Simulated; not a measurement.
## Ag: the effect of functional

The system is Ag.

```
Ag
1.0
    -1.66662    1.66662    1.66662
     1.66662   -1.66662    1.66662
     1.66662    1.66662   -1.66662
Ag
1
Direct
  0.00000 0.00000 0.00000
```

This isn't the form of Ag at room conditions, which is fcc.

The cell isn't the ideal one: volume scaled by 1.02.

Alike in all runs:

```yaml
Program: an electronic-structure code
Task: single point
Potentials_or_basis: all-electron LAPW, scalar-relativistic
Cutoff: 241 eV (chosen from the basis error)
Basis_error_allowed: 0.001 eV/atom
k_mesh: 11 × 11 × 11
Occupations: fermi-dirac, width 0.05 eV
Spin: no spin polarisation
```

Q: One run gave: pressure -5.2 GPa. Which functional did it use?
A. LDA
B. PBEsol
C. r2SCAN

A: C.

```csv
functional,pressure (GPa)
LDA,-12.7
PBEsol,-8.6
r2SCAN,-5.2
```

Cost: 3 timed runs behind this took 3.9 to 6.6 s of wall time each, on one thread of Arm Neoverse N1 or Arm Neoverse V1. The hosts were shared, so the times are rough. The program was a development build.
